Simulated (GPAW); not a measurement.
Runs of GPAW 26.7.0 on Ta. The structure is cubic, space group Im-3m (No. 229). Conventional cell: a = 3.303 Å, b = 3.303 Å, c = 3.303 Å, α = 90.00°, β = 90.00°, γ = 90.00°. Ta (site symmetry m-3m) is surrounded by 8 Ta at 2.86 Å. 

```tsv
task	level	potentials or basis	spin	cell	k mesh	smearing	band path	band points	spin axis theta (degrees)	spin axis phi (degrees)	soc after scf	gap on the mesh (eV)	pressure (GPa)	relaxed volume (Å³/atom)
band structure	PBE	GPAW PAW data sets (gpaw-data 1.2.1), pw	off	as given	11 × 11 × 11	fermi-dirac 0.05 eV	GHNGPH,PN	100	-	-	-	-	2.9	-
single point	PBE	GPAW PAW data sets (gpaw-data 1.2.1), pw	off	as given	11 × 11 × 11	gaussian 0.012 eV	-	-	-	-	-	none	2.3	-
band structure	revPBE	the program's PAW data sets (release 1.2.1) made for this functional, pw	off	as given	11 × 11 × 11	fermi-dirac 0.05 eV	GHNGPH,PN	60	-	-	-	-	5.6	-
band structure	PBEsol	PAW data sets generated in the run's folder for this functional, pw	SOC, no magnetisation	as given	8 × 8 × 8	fermi-dirac 0.05 eV	GHNGPH,PN	100	90	0	second variation	-	(b)	-
relaxation of cell and atoms	PBE	GPAW PAW data sets (gpaw-data 1.2.1), pw	off	relaxed	11 × 11 × 11	fermi-dirac 0.05 eV	-	-	-	-	-	none	0.1	(c)
band structure	r2SCAN	GPAW PAW data sets (gpaw-data 1.2.1), pw	off	as given	11 × 11 × 11	fermi-dirac 0.05 eV	GHNGPH,PN	100	-	-	-	-	1.2	-
relaxation of cell and atoms	revPBE	the program's PAW data sets (release 1.2.1) made for this functional, pw	off	relaxed	11 × 11 × 11	fermi-dirac 0.05 eV	-	-	-	-	-	none	0.0	(a)
relaxation of cell and atoms	PBEsol	PAW data sets generated in the run's folder for this functional, pw	off	relaxed	11 × 11 × 11	fermi-dirac 0.05 eV	-	-	-	-	-	none	-0.1	17.66
```

Alike in all rows: cutoff (eV) 600.

Question: Estimate the missing entries.

Answer: (a) 18.52; (b) -5.5; (c) 18.26.

Caveats: spin-orbit coupling is left out, which moves the levels of the heavy elements (some runs); the real-space grid changes only in steps as the cell moves (some runs); spin-orbit coupling was added after a scalar SCF, so levels and gaps hold it while energy, forces, pressure and moments don't (some runs); this program's spin-orbit splittings come out too wide for heavy elements (some runs); the PAW data sets were made with another functional, which shifts forces and pressure a little (some runs).

A k mesh can miss the band edges, and rows without SOC leave out spin-orbit coupling on Ta.

A gap of «none» marks a metal or a gap under the smearing width.

Run times: 8 timed runs behind this took 19 s to 2.1 min of wall time each (median 40 s), on one thread of Arm Neoverse N1. For example: PBE single point, 19 s; revPBE band structure, 32 s; PBEsol band structure, 39 s; PBEsol cell relaxation, 42 s; revPBE cell relaxation, 50 s; r2SCAN band structure, 2.1 min. The times give a sense of scale, and aren't a controlled comparison. The hosts were shared, so the times are rough.
